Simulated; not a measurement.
## Several inputs for TiH8N2F6

Cell: a computed structure from the Materials Project (it need not be an observed phase).

Space group P-3m1 (No. 164); a = 5.8237, c = 4.8865 Å, γ = 120.00°.

| site | Wyckoff | site symmetry | x | y | z |
| --- | --- | --- | --- | --- | --- |
| Ti | 1a | -3m. | 0.0000 | 0.0000 | 0.0000 |
| H2 | 6i | .m. | 0.1413 | 0.5706 | 0.2358 |
| H5 | 2d | 3m. | 0.6667 | 0.3333 | 0.4828 |
| N | 2d | 3m. | 0.3333 | 0.6667 | 0.3058 |
| F | 6i | .m. | 0.8434 | 0.1566 | 0.2165 |

One atom of each set is listed.

Reference run. Computed with an electronic-structure code: DFT, PBE, plane waves and PAW, scalar-relativistic, 420 eV cutoff, Γ-centred 5×5×5 k-points, Fermi–Dirac smearing 0.02 eV.

It gives V_zz (10²¹ V/m²) F 4.85 (η 0.34), H2 3.12 (η 0.02), Ti 1.35 (η 0.00), among others. Each of these runs changes the input as listed (caps on SCF iterations aside):

A. kpoints.mp_grid.kspacing: not typed → 0.3
B. scf.occupations.method: fermi_dirac → cold; scf.occupations.width: 0.02 → 0.05

Problem. How does each run end, and how far do the gradients move?

Solution. 

```
run   F V_zz (η)  H2 V_zz (η)  Ti V_zz (η)  largest change of a gradient tensor, all atoms                                                                                                          note
  A            –            –            –                                               –  refused: invalid value for `kpoints.mp_grid.kspacing`: mutually exclusive with `grid` — set one or the other
  B  4.85 (0.34)  3.12 (0.02)  1.35 (0.00)                                            0.00                                                                                                     converged
```

Run B, the only one that finished, moves no gradient tensor by more than 0.01. Run A holds both a mesh and a spacing.

On the reference run: The lattice is static: at room temperature ammonium may turn and average the couplings of its hydrogen.
